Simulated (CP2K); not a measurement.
TiH2: single point with PBE

The system is TiH2.

```
Ti H
1.0
     3.10636    0.00000    0.00000
    -0.17570    3.10138    0.00000
    -1.46533   -1.55069    2.25779
Ti H
1 2
Cartesian
  0.0000 0.0000 0.0000
  -0.0879 1.5507 1.1289
  1.5532 0.0000 1.1289
```

```yaml
Program: CP2K 2026.2
Task: single point
Functional: PBE
Potentials_or_basis: GTH_POTENTIALS Ti GTH-PADE-q12, H GTH-PADE-q1; DZVP-MOLOPT-SR-GTH basis
Density_cutoff: 8163 eV
k_mesh: 12 × 12 × 12
Occupations: fermi-dirac, width 0.05 eV
Spin: no spin polarisation
```

* Pressure: -2.6 GPa
* Band gap on the k mesh: none (metal or under the smearing width)
* Mulliken charges: Ti +0.03; H -0.02 e

Stress tensor (GPa, compression positive):
```
-2.66 -0.15  0.00
-0.15 -2.68  0.00
 0.00  0.00 -2.52
```

Levels at points of the mesh, in eV from the Fermi level:
```
           k point  band 4  band 5  band 6  band 7  band 8  band 9  band 10  band 11
(0.00, 0.00, 0.00)  -33.21  -10.50   -0.36   -0.36   -0.07    1.00     1.22     1.62
(0.00, 0.00, 0.50)  -33.33   -5.74   -5.50   -2.99    2.17    2.27     2.46     6.80
(0.00, 0.50, 0.00)  -33.25   -7.26   -5.16   -0.38    0.06    2.11     2.28     4.71
(0.50, 0.50, 0.50)  -33.38   -6.25   -4.72   -2.91    2.25    2.33     2.33     7.69
```

Wall time 67 s on 1 thread of Arm Neoverse V2 (shared host), peak memory 0.24 GiB.

Caveat: Mulliken charges move with the basis; the potentials were made for another functional, which shifts forces and pressure; the basis of atomic orbitals isn't converged, which shifts pressures, moduli and gaps.
